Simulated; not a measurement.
**K2S under changes of volume**

One of the cells (33.959 Å³/atom); the others are scaled copies at fixed shape and fractional positions:

```
K S
1.0
     0.00000    3.70694    3.70694
     3.70694    0.00000    3.70694
     3.70694    3.70694    0.00000
K S
2 1
Direct
  0.25000 0.25000 0.25000
  0.75000 0.75000 0.75000
  0.00000 0.00000 0.00000
```

The cell is a database's computed one.

| Property | Result |
| --- | --- |
| Program | unnamed code |
| Functional | PBE |
| Potentials or basis | all-electron LAPW, scalar-relativistic |
| Cutoff | 130 eV (chosen from the basis error) |
| Basis error allowed | 0.001 eV/atom |
| k mesh | 6 × 6 × 6 |
| Occupations | fermi-dirac, width 0.05 eV |
| Spin | no spin polarisation |

```csv
volume (Å³/atom),energy over the lowest point (meV/atom),pressure (GPa),gap on the mesh (eV)
31.921,14.05,1.8,2.53
32.601,7.61,1.3,2.48
33.280,3.26,0.8,2.42
33.959,?,?,?
34.638,0.00,0.0,2.32
35.317,0.74,-0.3,2.27
35.997,2.84,-0.6,2.22
```

Question: What does the run at 33.959 Å³/atom give?

Answer: Energy over the lowest point 0.79 meV/atom; pressure 0.4 GPa; gap on the mesh 2.37 eV.

Worked out: A Birch-Murnaghan fit of order 3 (a polynomial in V^(-2/3)) to the other rows has its minimum at 34.64 Å³/atom with B0 = V·E''(V) = 18.3 GPa and B' = 4.3. It gives 0.79 meV/atom at 33.959 Å³/atom, against the run's 0.79, and -dE/dV = 0.4 GPa, against 0.4. A straight line through the other rows of the gap, of slope -2.59 eV per unit of ln V, gives 2.37 eV, against the run's 2.37.

Energies are extrapolated to zero smearing.

A mesh can miss the band edges.

Cost: 7 timed runs behind this (PBE single point; inputs of 3 atoms) took 1.6 to 2 s of wall time each (median 1.7 s), on 2 threads of Arm Neoverse V2. Launch command: `dft run input.yaml --threads 2 --pin off --max-ram 6144MiB --backend cpu --events-out ev --progress --plain --runs-dir out`. The hosts were shared, and the program was a development build.
